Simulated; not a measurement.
A run of the program:

Contents of input.yaml:

```yaml
crystal:
  lattice:
    - [3.091102, -2.626306, 0.0]
    - [3.091102, 2.626306, 0.0]
    - [-2.800159, 0.0, 5.130743]
  atoms:
    - { symbol: Nb, position: [0.150302, 0.229092, 0.295059] }
    - { symbol: Nb, position: [0.770908, 0.849698, 0.704941] }
    - { symbol: O, position: [0.362684, 0.791066, 0.353734] }
    - { symbol: O, position: [0.762114, 0.88408, 0.036049] }
    - { symbol: O, position: [0.11592, 0.237886, 0.963951] }
    - { symbol: O, position: [0.208934, 0.637316, 0.646266] }
    - { symbol: O, position: [0.71714, 0.28286, 0.5] }
hamiltonian:
  xc: blyp
  pseudopotentials: { kind: paw }
  dispersion: d4
kpoints:
  mp_grid: { grid: [7, 7, 5] }
scf:
  occupations: { method: fermi_dirac, width: 0.05 }
output:
  forces: true
  stress: true
  eigenvalues: true
  write_density: true
  write_potential: true
  elf: true
  volumetric_format: npy
relax:
  f_tol: 0.01
  max_steps: 40
  cell: { stress_tol: 0.05 }
```

Potentials or basis: built-in PAW.

The run is started by

```console
$ dft run input.yaml --threads 4 --pin off --max-ram 11264MiB --backend cpu --events-out ev --progress --plain --runs-dir out
```

Hardware: 4 threads of Arm Neoverse V1, on a shared host.

Task: Estimate the wall time of this run.

Result: It took 110 s on 4 threads of Arm Neoverse V1 (shared host), peak memory 0.49 GiB. Counts: scf iterations 88, plane waves 1631, k points 72, bands 35, ion steps 14.
